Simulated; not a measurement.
# SiO2 (R32): notebook

One crystal, SiO2, is run at these levels: PBE; tasks: dielectric tensor, density of states, electric field gradients.

Everything below comes from runs of the program. Logs are shortened: lines on timing, memory, paths and dates and some standing lists are left out, and cuts for length are marked.

### Step 1. The crystal as given

Symmetry: R32, No. 155, trigonal system. The conventional cell has a = 7.951 Å, b = 7.951 Å, c = 7.850 Å, α = 90.00°, β = 90.00°, γ = 120.00°. Si (site symmetry 2) has 4 O at 1.61 to 1.62 Å as nearest neighbours. O (site symmetry 2) is surrounded by 2 Si at 1.61 Å. Around O (site symmetry 2) lie 2 Si at 1.62 Å.

The cell comes from a database or a generator and needn't be the stable form of this composition.

### Step 2. Dielectric tensor, PBE

File input.yaml:

```yaml
crystal:
  lattice:
    - [3.9755720963, 2.29529762, 2.6165425814]
    - [-3.9755720963, 2.29529762, 2.6165425814]
    - [0.0, -4.59059524, 2.6165425814]
  atoms:
    - { symbol: Si, position: [0.28432908, 0.5, 0.71567092] }
    - { symbol: Si, position: [0.5, 0.71567092, 0.28432908] }
    - { symbol: Si, position: [0.71567092, 0.28432908, 0.5] }
    - { symbol: O, position: [0.333518335, 0.666481665, 0.0] }
    - { symbol: O, position: [0.666481665, 0.0, 0.333518335] }
    - { symbol: O, position: [0.0, 0.333518335, 0.666481665] }
    - { symbol: O, position: [0.69051177, 0.5, 0.30948823] }
    - { symbol: O, position: [0.5, 0.30948823, 0.69051177] }
    - { symbol: O, position: [0.30948823, 0.69051177, 0.5] }
kpoints:
  mp_grid: { grid: [5, 5, 5] }
scf:
  occupations: { method: fixed }
hamiltonian:
  xc: pbe
  pseudopotentials: { kind: all_electron, datasets: crystal }
output: {}
dielectric: {}
```

Potentials or basis: all-electron PAW datasets made for the crystal.

The run is started by

```bash
dft run input.yaml --threads 8 --pin off --max-ram 24576MiB --backend cpu --events-out ev --progress --plain --runs-dir out
```

Standard output:

```text
Warning: RAYON_NUM_THREADS=8 ignored (pool sized by the plan → 8); use --threads N
hamiltonian.pseudopotentials.datasets: crystal makes datasets for this crystal and solves the spheres of its atoms anew in each pass: cutoff 630.0 eV, the density's 3150.0 eV; for an error of 0.50 meV an atom under PBE, 4.5 meV for the cell; an energy difference from a run of another recipe may be off by several times the error for the cell, under r2SCAN by more, where some 0.1 meV an atom stays at smaller errors; in a run that uses the all-electron wave functions in the spheres, carries its plane waves along with the cell (elastic.basis: deformed) or is on a recipe of such a run or, without exact exchange, of a hybrid, they include no finite-basis correction of the energy (for plane waves above the cutoff): energies differ from those of runs with it by up to 1.1 meV an atom at a dataset_error of 0.2 meV (4 under r2SCAN), and by more at a larger error or with an open f shell (one dataset_recipe, of a run without it, keeps both alike, but for a hybrid, which always has it); O in spheres of 0.841 Å, 6 of its electrons in bands; Si in spheres of 0.757 Å, 4 of its electrons in bands, 8 on its site; only band paths and densities of states list, in semicore columns, the levels of the semicore shells that are solved separately: 2s of Si, 2p of Si
Engine: dft, x86_64-unknown-linux-gnu
Pseudopotentials: kind: all_electron
Pseudopotential: Si, paw, valence charge 12, recommended cutoff 630 eV (normal), crystal/all_electron/pbe/scalar/gaussian/Si, Koelling and Harmon's equation, gaussian nucleus
Pseudopotential: O, paw, valence charge 6, recommended cutoff 630 eV (normal), crystal/all_electron/pbe/scalar/gaussian/O, Koelling and Harmon's equation, gaussian nucleus
Functional definition: PBE
  parameter kappa = 0.804
  parameter beta = 0.06672455060314922
  exchange = pbe_x(kappa = kappa, mu = beta*pi^2/3)
  correlation = pbe_c(beta = beta)
davidson cushion auto → on  (no smearing: the cushion is to keep the highest requested band from converging to the state above it; pin scf.eigensolver.cushion to override)
Crystal: 9 atoms, lattice volume = 143.258 Å³
Basis set: ecut = 630 eV, 5117 PW (Γ), exchange–correlation on 100×100×100 points (8 copies of the dense FFT grid, shifted against one another)
Bands: 33, of which v1, the nominal top of the filled ones, is band 24 counted from 1 (23 counted from 0)
Symmetry: 6 space group operations
k-points: 63 of 125 (irreducible under 1 space group operation, time reversal used)
Non-local potential: Si, projectors of the file, l = 0: 1, l = 1: 1
Non-local potential: O, projectors of the file, l = 0: 1, l = 1: 2
PAW form: soft (Blöchl's): semilocal exchange-correlation on the pseudo side does not see the compensation charge
PAW one-centre angular grid: Si, 110 points (default); XC on its mesh's 1803 points in the sphere
PAW one-centre angular grid: O, 110 points (default); XC on its mesh's 1887 points in the sphere
Initial density: superposition of atomic densities (neutral atoms: chi_scale 0, normalization atom)
Initial wavefunctions: pseudopotential atomic-orbital guess
Functional: x = pbe(κ = 0.804, μ = 0.2195149727645171), c = pbe(β = 0.06672455060314922)
iter 1 solved again at ethr=6.88e-2 eV; its pass at ethr=1.00e-1 eV (dr2=3.30e1 eV) is discarded
SCF iter   1: F=—  HF=-35986.243630 eV  |F-HF|=—  |Δ(HF+E_count)|=         —  Δρ=1.61e-1  dr2=3.20e1  ethr=6.88e-2  ⟨swp⟩=2.1  Hψ=12840  notcnv=0
preconditioner: auto → Resta (q_TF=auto, 2.274 Å⁻¹)  ε∞=2.4  [insulator: Δε(μ)=8.003 eV  Ē_g=18.486 eV  n_scr=24 (ndim 8)  ℏωp=21.5 eV  f_vac=0.188  ε∞_Penn≈2.4]
iter 2 solved again at ethr=2.53e-3 eV; its pass at ethr=6.67e-2 eV (dr2=1.22e0 eV) is discarded
SCF iter   2: F=—  HF=-35977.206659 eV  |F-HF|=—  |Δ(HF+E_count)|=    9.04e0  Δρ=4.68e-2  dr2=1.26e0  ethr=2.53e-3  ⟨swp⟩=3.5  Hψ=10677  notcnv=0  defer=5
SCF iter   3: F=—  HF=-35977.055377 eV  |F-HF|=—  |Δ(HF+E_count)|=   1.51e-1  Δρ=2.15e-2  dr2=3.99e-1  ethr=2.53e-3  ⟨swp⟩=2.3  Hψ=4616  notcnv=0
[... 39 lines left out ...]
  k-point 0: bands = ["-18.4581", "-16.9003", "-16.9003", "-16.4710", "-16.3093", "-16.3093", "-7.3682", "-7.3682", "-4.7277", "-4.0317", "-4.0317", "-3.6426", "-2.8113", "-1.6937", "-1.6937", "-0.9224", "-0.8621", "-0.8621", "-0.8051", "0.0642", "0.0642", "0.5304", "0.5304", "0.8661", "6.5997", "10.2047", "10.2343", "10.3903", "10.3903", "11.1521", "11.1521", "11.9317", "12.0714"]
  k-point 1: bands = ["-18.3907", "-17.1871", "-16.7152", "-16.4557", "-16.3529", "-16.2659", "-7.6860", "-6.8528", "-4.7248", "-4.1451", "-3.9839", "-3.7044", "-2.7919", "-1.7458", "-1.6017", "-1.1222", "-0.8645", "-0.8482", "-0.7439", "0.0160", "0.0787", "0.2938", "0.6717", "0.7886", "6.9701", "9.8375", "10.1447", "10.5339", "10.6622", "11.1115", "11.4533", "11.9245", "12.0403"]
  k-point 2: bands = ["-18.2450", "-17.4653", "-16.6448", "-16.4195", "-16.3608", "-16.2623", "-7.8274", "-6.3032", "-4.7894", "-4.2751", "-3.9647", "-3.8228", "-2.7657", "-1.7984", "-1.4954", "-1.3893", "-0.8146", "-0.7807", "-0.7178", "-0.1051", "0.0381", "0.1102", "0.6145", "0.8190", "7.8703", "9.0672", "9.8241", "10.5673", "11.1695", "11.3853", "11.9324", "12.0198", "12.1663"]
  k-point 62: bands = ["-18.1574", "-17.3656", "-16.9556", "-16.4385", "-16.2922", "-16.2536", "-7.2590", "-6.5784", "-4.7037", "-4.4684", "-4.1856", "-3.6938", "-2.7668", "-1.8856", "-1.5115", "-1.4650", "-0.9425", "-0.7430", "-0.5074", "-0.0712", "-0.0263", "0.2851", "0.3369", "0.7047", "8.1700", "9.6534", "9.9264", "10.6379", "10.7872", "10.9877", "11.7447", "12.1876", "12.6617"]
--- Dielectric response (ions clamped): 2 representative field directions + reference, on 63 of 125 k-points (Σ response iterations 19) ---
  k mesh reduced under 1 symmetry operation, with k and −k counted as one. Each operation leaves every solved perturbation unchanged. A smaller set is not considered because the run solves the response to a homogeneous field
  ε∞ (high-frequency dielectric tensor):
        2.108603    -0.000000    -0.000000
       -0.000000     2.108603     0.000000
       -0.000000     0.000000     2.164467
  Born effective charges Z* (e; rows j = field, columns β = displacement):
    site 0:
         2.89671    0.38026    0.51853
         0.38026    3.33580   -0.29937
         0.08495   -0.04904    3.37318
    site 1:
         2.89671   -0.38026   -0.51853
        -0.38026    3.33580   -0.29937
        -0.08495   -0.04904    3.37318
    site 2:
         3.55534   -0.00000   -0.00000
        -0.00000    2.67717    0.59874
        -0.00000    0.09809    3.37318
    site 3:
        -0.97750    0.00000   -0.00000
         0.00000   -1.61949    1.05684
        -0.00000    0.93156   -2.40320
    site 4:
[... 4 lines left out ...]
        -1.45899   -0.27799   -0.91525
        -0.27799   -1.13800   -0.52842
        -0.80675   -0.46578   -2.40320
    site 6:
        -2.15881    0.59071   -0.00225
         0.59071   -1.47671    0.00130
        -0.07945    0.04587   -0.96998
    site 7:
        -2.15881   -0.59071    0.00225
        -0.59071   -1.47671    0.00130
         0.07945    0.04587   -0.96998
    site 8:
        -1.13567    0.00000    0.00000
         0.00000   -2.49985   -0.00260
        -0.00000   -0.09174   -0.96998
  Z* charge neutrality: 2.031e-4 e pre-enforcement
  k-mesh period / interband length: 26.4 Å / 1.01 Å = 26.14 at k = (0.0000, 0.0000, 0.0000), direct gap 5.734 eV — 14 or more, which is no proof of convergence
```

Wall time 12 min (8 threads of AMD EPYC (Zen 3), shared host); peak memory 8.4 GiB.

Results:

```yaml
Free_energy: -35977.0491 eV
Band_gap_on_the_k_mesh: 5.71 eV, indirect (least direct gap 5.73 eV)
Electronic_dielectric_tensor_diagonal: 2.11, 2.11, 2.16
Born_charges_mean_of_the_diagonal: Si +3.20; O -1.67, -1.54 e
```

Levels at points of the mesh, in eV from the valence-band top:
```csv
k point,band 20,band 21,band 22,band 23,band 24,band 25,band 26,band 27,band 28,band 29
"(0.00, 0.00, 0.00)",-0.82,-0.82,-0.35,-0.35,-0.02,5.71,9.32,9.35,9.51,9.51
```

Electronic dielectric tensor:
```
2.11 0.00 0.00
0.00 2.11 0.00
0.00 0.00 2.16
```

Born effective charge tensors (e):
atom 1, Si
```
 2.90  0.38  0.52
 0.38  3.34 -0.30
 0.08 -0.05  3.37
```
atom 2, Si
```
 2.90 -0.38 -0.52
-0.38  3.34 -0.30
-0.08 -0.05  3.37
```
atom 3, Si
```
3.56 0.00 0.00
0.00 2.68 0.60
0.00 0.10 3.37
```
atom 4, O
```
-0.98  0.00  0.00
 0.00 -1.62  1.06
 0.00  0.93 -2.40
```
atom 5, O
```
-1.46  0.28  0.92
 0.28 -1.14 -0.53
 0.81 -0.47 -2.40
```
atom 6, O
```
-1.46 -0.28 -0.92
-0.28 -1.14 -0.53
-0.81 -0.47 -2.40
```
atom 7, O
```
-2.16  0.59  0.00
 0.59 -1.48  0.00
-0.08  0.05 -0.97
```
atom 8, O
```
-2.16 -0.59  0.00
-0.59 -1.48  0.00
 0.08  0.05 -0.97
```
atom 9, O
```
-1.14  0.00  0.00
 0.00 -2.50  0.00
 0.00 -0.09 -0.97
```

Caveat: an odd mesh through Γ misses points on the zone boundary, where band edges often lie. PBE gaps usually lie below the measured ones, often by a third to a half.

### Step 3. Density of states, PBE

input.yaml: that of step 2 with these lines changed.

```diff
@@ -18,7 +18,10 @@
 scf:
-  occupations: { method: fixed }
+  occupations: { method: fermi_dirac, width: 0.05 }
 hamiltonian:
   xc: pbe
-  pseudopotentials: { kind: all_electron, datasets: crystal }
-output: {}
-dielectric: {}
+  pseudopotentials: { kind: all_electron, lapw: { basis_error: 0.002 } }
+output:
+  forces: true
+  stress: true
+  eigenvalues: true
+  dos: { projected: false, de: 0.2, e_range: [-10, 8] }
```

Potentials or basis: all-electron LAPW, scalar-relativistic.

The run is started by

```bash
dft run input.yaml --threads 8 --pin off --max-ram 24576MiB --backend cpu --events-out ev --progress --plain --runs-dir out
```

Standard output:

```text
Warning: RAYON_NUM_THREADS=8 ignored (pool sized by the plan → 8); use --threads N
LAPW: plane waves up to 11.606 Å⁻¹, error target 2.0e-3 eV per atom; small_component_spin mean_spin; O in spheres of 0.776 Å, 8 of its electrons in bands, Dirac shells []; Si in spheres of 0.832 Å, 12 of its electrons in bands, Dirac shells [] (how accurate: hamiltonian.pseudopotentials.lapw.basis_error, Limitations)
[... 69 lines left out ...]
  k-point 2: bands = ["-502.5908", "-502.5908", "-502.5908", "-502.4922", "-502.4922", "-502.4922", "-131.2581", "-131.2581", "-131.2580", "-87.3335", "-87.3334", "-87.3331", "-87.3097", "-87.3086", "-87.3085", "-87.3071", "-87.3066", "-87.3064", "-18.2451", "-17.4654", "-16.6449", "-16.4196", "-16.3609", "-16.2624", "-7.8276", "-6.3033", "-4.7895", "-4.2752", "-3.9647", "-3.8229", "-2.7656", "-1.7983", "-1.4953", "-1.3893", "-0.8145", "-0.7806", "-0.7177", "-0.1050", "0.0382", "0.1103", "0.6146", "0.8191", "7.8703", "9.0672", "9.8241", "10.5673", "11.1695", "11.3853", "11.9324", "12.0199", "12.1663"]
  k-point 18: bands = ["-502.5908", "-502.5908", "-502.5908", "-502.4922", "-502.4922", "-502.4922", "-131.2581", "-131.2581", "-131.2581", "-87.3335", "-87.3335", "-87.3331", "-87.3096", "-87.3086", "-87.3086", "-87.3072", "-87.3066", "-87.3064", "-17.8243", "-17.4939", "-17.2766", "-16.4212", "-16.2766", "-16.2579", "-6.8419", "-6.0256", "-5.4091", "-4.5212", "-4.0297", "-3.8595", "-2.7486", "-1.9067", "-1.4952", "-1.4585", "-1.1821", "-0.4742", "-0.3426", "-0.0899", "-0.0655", "-0.0149", "0.1636", "0.2999", "9.3038", "9.8047", "10.3715", "10.5281", "11.0593", "11.2609", "11.5091", "12.1583", "12.8597"]
```

It took 66 s on 8 threads of AMD EPYC (Zen 3), shared host; peak memory 1.3 GiB.

What came out:

| Item | Value |
| --- | --- |
| Free energy | -35977.0438 eV |
| Pressure | 4.1 GPa |
| Largest force | 0.419 eV/Å |
| Band gap on the k mesh | 5.71 eV, indirect (least direct gap 5.73 eV) |

Forces in eV/Å, atoms in the order of the input:
```
Si   0.083  0.145  0.000
Si   0.083 -0.145  0.000
Si  -0.167  0.000  0.000
O   -0.311  0.000  0.000
O    0.155  0.269  0.000
O    0.155 -0.269  0.000
O    0.210  0.363  0.000
O    0.210 -0.363  0.000
O   -0.419  0.000  0.000
```

States per cell in windows of 1 eV (zero at the valence-band top; states under -7 eV left out):
| from (eV) | total |
| --- | --- |
| -7.0 | 0.85 |
| -6.0 | 4.33 |
| -5.0 | 3.22 |
| -4.0 | 2.00 |
| -3.0 | 6.12 |
| -2.0 | 7.15 |
| -1.0 | 8.73 |
| 0.0 | 0.00 |
| 1.0 | 0.00 |
| 2.0 | 0.00 |
| 3.0 | 0.00 |
| 4.0 | 0.00 |
| 5.0 | 0.02 |
| 6.0 | 0.48 |
| 7.0 | 1.21 |

Caveat: an odd mesh through Γ misses points on the zone boundary, where band edges often lie.

### Step 4. Electric field gradients, PBE

input.yaml: that of step 3 with these lines changed.

```diff
@@ -21,3 +21,3 @@
   xc: pbe
-  pseudopotentials: { kind: all_electron, lapw: { basis_error: 0.002 } }
+  pseudopotentials: { kind: all_electron, datasets: crystal }
 output:
@@ -26,2 +26,2 @@
   eigenvalues: true
-  dos: { projected: false, de: 0.2, e_range: [-10, 8] }
+  efg: {}
```

Potentials or basis: all-electron PAW datasets made for the crystal.

The run is started by

```bash
dft run input.yaml --threads 8 --pin off --max-ram 24576MiB --backend cpu --events-out ev --progress --plain --runs-dir out
```

Standard output:

```text
Warning: RAYON_NUM_THREADS=8 ignored (pool sized by the plan → 8); use --threads N
hamiltonian.pseudopotentials.datasets: crystal makes datasets for this crystal and solves the spheres of its atoms anew in each pass: cutoff 560.0 eV, the density's 2800.0 eV; for an error of 0.50 meV an atom under PBE, 4.5 meV for the cell; an energy difference from a run of another recipe may be off by several times the error for the cell, under r2SCAN by more, where some 0.1 meV an atom stays at smaller errors; O in spheres of 0.841 Å, 6 of its electrons in bands; Si in spheres of 0.757 Å, 4 of its electrons in bands, 8 on its site; only band paths and densities of states list, in semicore columns, the levels of the semicore shells that are solved separately: 2s of Si, 2p of Si
[... 2 set-up lines as earlier in the session ...]
Pseudopotential: Si, paw, valence charge 12, recommended cutoff 560 eV (normal), crystal/all_electron/pbe/scalar/gaussian/Si, Koelling and Harmon's equation, gaussian nucleus
Pseudopotential: O, paw, valence charge 6, recommended cutoff 560 eV (normal), crystal/all_electron/pbe/scalar/gaussian/O, Koelling and Harmon's equation, gaussian nucleus
[... 5 set-up lines as earlier in the session ...]
Crystal: 9 atoms, lattice volume = 143.258 Å³
[... 78 lines left out ...]
  atom   4  O  V_zz =    +9.139433   η = 0.1553   by run symmetry: allowed
            electrostatic potential = -616.977543 V   contact ρ = 2153.896656 e/Å³
  atom   5  O  V_zz =    +9.139433   η = 0.1553   by run symmetry: allowed
            electrostatic potential = -616.977543 V   contact ρ = 2153.896657 e/Å³
  atom   6  O  V_zz =    +9.139433   η = 0.1553   by run symmetry: allowed
            electrostatic potential = -616.977543 V   contact ρ = 2153.896657 e/Å³
  atom   7  O  V_zz =    +8.467147   η = 0.2287   by run symmetry: allowed
            electrostatic potential = -617.117894 V   contact ρ = 2154.697080 e/Å³
  atom   8  O  V_zz =    +8.467147   η = 0.2287   by run symmetry: allowed
            electrostatic potential = -617.117894 V   contact ρ = 2154.697080 e/Å³
  atom   9  O  V_zz =    +8.467147   η = 0.2287   by run symmetry: allowed
            electrostatic potential = -617.117894 V   contact ρ = 2154.697075 e/Å³
--- Band table (eV; the first three rows and the last of 19) ---
  k-point 0: bands = ["-18.4581", "-16.9003", "-16.9003", "-16.4709", "-16.3093", "-16.3093", "-7.3683", "-7.3683", "-4.7278", "-4.0318", "-4.0318", "-3.6427", "-2.8113", "-1.6937", "-1.6937", "-0.9224", "-0.8621", "-0.8621", "-0.8051", "0.0642", "0.0642", "0.5304", "0.5304", "0.8660", "6.5998", "10.2047", "10.2342", "10.3902", "10.3902", "11.1521"]
  k-point 1: bands = ["-18.3907", "-17.1870", "-16.7151", "-16.4556", "-16.3529", "-16.2659", "-7.6861", "-6.8529", "-4.7248", "-4.1451", "-3.9840", "-3.7044", "-2.7920", "-1.7458", "-1.6017", "-1.1222", "-0.8645", "-0.8482", "-0.7440", "0.0159", "0.0787", "0.2938", "0.6717", "0.7885", "6.9701", "9.8375", "10.1447", "10.5338", "10.6621", "11.1115"]
  k-point 2: bands = ["-18.2450", "-17.4653", "-16.6448", "-16.4195", "-16.3608", "-16.2623", "-7.8275", "-6.3032", "-4.7895", "-4.2752", "-3.9647", "-3.8229", "-2.7657", "-1.7984", "-1.4954", "-1.3894", "-0.8146", "-0.7807", "-0.7178", "-0.1051", "0.0380", "0.1102", "0.6144", "0.8189", "7.8704", "9.0672", "9.8241", "10.5673", "11.1695", "11.3853"]
  k-point 18: bands = ["-17.8242", "-17.4938", "-17.2765", "-16.4211", "-16.2765", "-16.2578", "-6.8419", "-6.0256", "-5.4091", "-4.5211", "-4.0296", "-3.8594", "-2.7487", "-1.9067", "-1.4953", "-1.4586", "-1.1822", "-0.4743", "-0.3427", "-0.0901", "-0.0656", "-0.0150", "0.1634", "0.2997", "9.3037", "9.8046", "10.3715", "10.5281", "11.0594", "11.2609"]
```

Run time: 20 s. Hardware: 8 threads of AMD EPYC (Zen 3), shared host; peak memory 1.6 GiB.

Results:

```
Free energy            : -35977.0511 eV
Pressure               : 4.1 GPa
Largest force          : 0.420 eV/Å
Band gap on the k mesh : 5.71 eV, indirect (least direct gap 5.73 eV)
```

Forces on the atoms (eV/Å):
```
Si   0.084  0.145  0.000
Si   0.084 -0.145  0.000
Si  -0.167  0.000  0.000
O   -0.311  0.000  0.000
O    0.156  0.270  0.000
O    0.156 -0.270  0.000
O    0.210  0.363  0.000
O    0.210 -0.363  0.000
O   -0.420  0.000  0.000
```

Caveat: an odd mesh through Γ misses points on the zone boundary, where band edges often lie.

### Step 5. The runs side by side

```csv
task,potentials or basis,cutoff (eV),smearing,basis error allowed,gap on the mesh (eV),pressure (GPa),largest force (eV/Å)
dielectric tensor,all-electron PAW datasets made for the crystal,630,fixed,-,5.71,-,-
density of states,"all-electron LAPW, scalar-relativistic",513,fermi-dirac 0.05 eV,0.002 eV/atom,5.71,4.1,0.42
electric field gradients,all-electron PAW datasets made for the crystal,560,fermi-dirac 0.05 eV,-,5.71,4.1,0.42
```

Alike in all rows: level PBE; no spin polarisation; cell as given; k mesh 5 × 5 × 5.

Caveats: an odd mesh through Γ misses points on the zone boundary, where band edges often lie.

Compare energies only between runs with the same functional and basis.
